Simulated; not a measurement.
Input deck for the program, then the block of the output on the nuclei.

The start is a computed structure from the Materials Project (it need not be an observed phase).

```yaml
crystal:
  lattice:
    - [6.47903959, 0.0, 0.0]
    - [0.0, 6.47903959, 0.0]
    - [0.0, 0.0, 4.60690804]
  atoms:
    - { symbol: Li, position: [0.0, 0.5, 0.45659582] }
    - { symbol: Li, position: [0.5, 0.0, 0.04340418] }
    - { symbol: Li, position: [0.2812911, 0.7187089, 0.5] }
    - { symbol: Li, position: [0.2187089, 0.2187089, 0.0] }
    - { symbol: Li, position: [0.7812911, 0.7812911, 0.0] }
    - { symbol: Li, position: [0.7187089, 0.2812911, 0.5] }
    - { symbol: Li, position: [0.2187089, 0.7812911, 0.0] }
    - { symbol: Li, position: [0.2812911, 0.2812911, 0.5] }
    - { symbol: Li, position: [0.7187089, 0.7187089, 0.5] }
    - { symbol: Li, position: [0.5, 0.0, 0.54340418] }
    - { symbol: Li, position: [0.0, 0.5, 0.95659582] }
    - { symbol: Li, position: [0.7812911, 0.2187089, 0.0] }
    - { symbol: Zn, position: [0.5, 0.5, 0.0] }
    - { symbol: Zn, position: [0.0, 0.0, 0.5] }
    - { symbol: O, position: [0.73623812, 0.0, 0.28245759] }
    - { symbol: O, position: [0.5, 0.23623812, 0.78245759] }
    - { symbol: O, position: [0.23623812, 0.5, 0.21754241] }
    - { symbol: O, position: [0.0, 0.26376188, 0.71754241] }
    - { symbol: O, position: [0.0, 0.73623812, 0.71754241] }
    - { symbol: O, position: [0.5, 0.76376188, 0.78245759] }
    - { symbol: O, position: [0.26376188, 0.0, 0.28245759] }
    - { symbol: O, position: [0.76376188, 0.5, 0.21754241] }
kpoints:
  mp_grid: { grid: [3, 3, 5] }
scf:
  occupations: { method: fermi_dirac, width: 0.02 }
hamiltonian:
  xc: pbe
  pseudopotentials: { kind: paw }
output:
  forces: true
  stress: true
  populations: true
  efg:
    quadrupole_moments_barn: { Li: -0.0401, Zn: 0.122, O: -0.02558 }
    contact_densities: true
relax:
  f_tol: 0.02
  max_steps: 60
```

```sh
dft run input.yaml --threads 1 --pin off --max-ram 2560MiB --backend cpu --events-out ev --progress --plain --runs-dir out
```

The run relaxes the ions first, and the block belongs to the relaxed positions.

Of the output, the block on the nuclei alone is shown; the set-up, the SCF iterations, energies, forces and stress are cut. One atom of each set with nearly equal values is shown.

```
--- PAW observables at the nuclei: V_zz in 10²¹ V/m², potentials from the cell's mean, atoms counted from 1 ---
  atom   1  Li V_zz =    +0.035247   η = 0.3545   by run symmetry: allowed   C_q = -0.0342 MHz
            electrostatic potential = -169.065519 V   contact ρ = 94.828601 e/Å³
  atom   3  Li V_zz =    -0.193678   η = 0.6809   by run symmetry: allowed   C_q = +0.1878 MHz
            electrostatic potential = -168.487586 V   contact ρ = 94.684914 e/Å³
  atom  13  Zn V_zz =    +2.958135   η = 0.0000   by run symmetry: allowed   C_q = +8.7263 MHz
            electrostatic potential = -3940.735790 V   contact ρ = 166594.365257 e/Å³
  atom  15  O  V_zz =    +3.776644   η = 0.1772   by run symmetry: allowed   C_q = -2.3359 MHz
            electrostatic potential = -620.588997 V   contact ρ = 2155.488325 e/Å³
```

The relaxation (3 steps) took 18 s of wall time (18 s of CPU time) and 0.63 GiB at its peak, on 1 thread of Intel Xeon 6975P-C (Granite Rapids) (x86_64; 16 cores open to the job, memory cap 2.5 GiB, no GPU), a shared host with a load of 1.2 a core.

With these PAW files V_zz is typically within 2 to 3 % of all-electron values, but misses above 10 % occur on Li.
